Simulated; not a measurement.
Starting structure of a cell relaxation (symmetry kept):

Space group Pm-3m (No. 221). a = 3.910 Å, b = 3.910 Å, c = 3.910 Å, α = 90.00°, β = 90.00°, γ = 90.00°
```tsv
atom	site	symmetry	x	y	z
Ga	1a	m-3m	0.0000	0.0000	0.0000
Pt	3c	4/mm.m	0.0000	0.5000	0.5000
```

Level of theory: DFT PBE, scalar-relativistic, plane waves, PAW.

Cutoff 420 eV; k points 12×12×12 on the computed 4-atom cell (Γ-centred); Gaussian smearing, width 0.10 eV; no spin polarisation.

**Question.** What does it relax to?

**Answer.** The volume increases by 0.38 Å³/atom to 15.32 Å³/atom, and the energy falls by 6.5 meV/atom. Final structure:
Space group Pm-3m (No. 221). a = 3.942 Å, b = 3.942 Å, c = 3.942 Å, α = 90.00°, β = 90.00°, γ = 90.00°
| atom | site | symmetry | x | y | z |
| --- | --- | --- | --- | --- | --- |
| Ga | 1a | m-3m | 0.0000 | 0.0000 | 0.0000 |
| Pt | 3c | 4/mm.m | 0.0000 | 0.5000 | 0.5000 |

Course of the relaxation (steps run on the plane waves of an earlier cell, and the basis is chosen afresh near the end, so energy and pressure can step there; trial steps that raised the energy were taken back; energies are free energies):

```tsv
step	E − E_final (meV/atom)	P (GPa)	V (Å³/atom)
1	6.5	5.68	14.94
2	11.0	-6.41	15.83
3	0.2	-0.38	15.35
4	0.2	-0.02	15.32
5	0.0	-0.03	15.32
```

Spin–orbit coupling is left out, which can shift energies with elements as heavy as these.

A run of the PBE cell relaxation behind this (4 atoms in its input) took 52 s (wall time) on one thread of Arm Neoverse V2. Launch command: `dft run input.yaml --threads 1 --pin off --max-ram 2560MiB --backend cpu --events-out ev --progress --plain --runs-dir out`. The host was shared with other jobs. The program was a development build.
